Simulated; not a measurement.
The system is CdCl2.

```xyz
3
Lattice="1.9250 1.1114 5.8200 -1.9250 1.1114 5.8200 0.0000 -2.2228 5.8200" Properties=species:S:1:pos:R:3 pbc="T T T"
Cd    0.0000    0.0000    0.0000
Cl    0.0000    0.0000   13.0950
Cl    0.0000    0.0000    4.3650
```

- Program: an electronic-structure code
- Task: relaxation of cell and atoms
- Functional: PBEsol
- Potentials or basis: all-electron LAPW, scalar-relativistic
- Basis error allowed: 0.002 eV/atom
- k mesh: 8 × 8 × 8
- Occupations: fermi-dirac, width 0.05 eV
- Spin: no spin polarisation

At the start: volume 24.90 Å³/atom.

Q: Where does the relaxation end?

A: Over 7 steps the energy falls by 8.1 meV/atom and the volume is 26.19 Å³/atom (+5.2 %); space group R-3m (No. 166, to 0.05 Å).

Step by step:
```tsv
step	energy change (eV)	largest force (eV/Å)	volume (Å³)
1	0.0000	0.3173	74.71
2	-0.0200	0.0093	75.62
3	-0.0216	0.0224	76.05
4	-0.0238	0.0044	77.52
5	-0.0241	0.0014	78.20
6	-0.0241	0.0002	78.58
7	-0.0244	0.0002	78.58
```

Final structure:
```
Cd Cl
1.0
     1.91061    1.10309    6.21437
    -1.91061    1.10309    6.21437
     0.00000   -2.20618    6.21437
Cd Cl
1 2
Direct
  0.00000 0.00000 0.00000
  0.74315 0.74315 0.74315
  0.25685 0.25685 0.25685
```

The PBEsol cell relaxation behind this (3 atoms in its input) needed 20 s (wall time) on 2 threads of AMD EPYC 9R45 (Zen 5), with a peak memory of 0.51 GiB. The command was `dft run input.yaml --threads 2 --pin off --max-ram 8192MiB --backend cpu --events-out ev --progress --plain --runs-dir out`. The host was shared with other jobs. The program was a development build.
